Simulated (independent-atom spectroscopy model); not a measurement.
Rb₂SiF₆: microprobe k-ratios

Material: Rb₂SiF₆, density 3.567 g/cm³ (from a DFT-relaxed cell). k-ratios are calculated against notional pure-element standards by Monte Carlo with 8000 tracks; absorption is included, secondary fluorescence is not, and H to Be give no line. Absorption of lines under 1 keV comes from tables that are poor there, so their k-ratios are uncertain by tens of per cent; lines near an edge of the matrix are ill-defined too.

Input settings:

```yaml
task: "epma"
elements: ["Rb", "Si", "F"]
counts: [2, 1, 6]
density: 3.567   # g/cm^3
beam_energy: 15.0   # keV
take_off_angle: 40   # deg
```

Beam 15 keV at normal incidence, take-off angle 40°.

```csv
line,mass share (%),k-ratio,k / mass fraction,escaping fraction,mean depth (nm)
Rb Lα,54.6,0.474,0.87,0.76,510
Si Kα,9.0,0.0844,0.94,0.77,510
F Kα,36.4,0.185,0.51,0.33,540
```

Run: 0.65 s of CPU time on 1 thread of Intel(R) Xeon(R) Processor @ 2.60GHz (shared host), peak memory 0.87 GiB. The time includes the standards where they had not yet been cached.
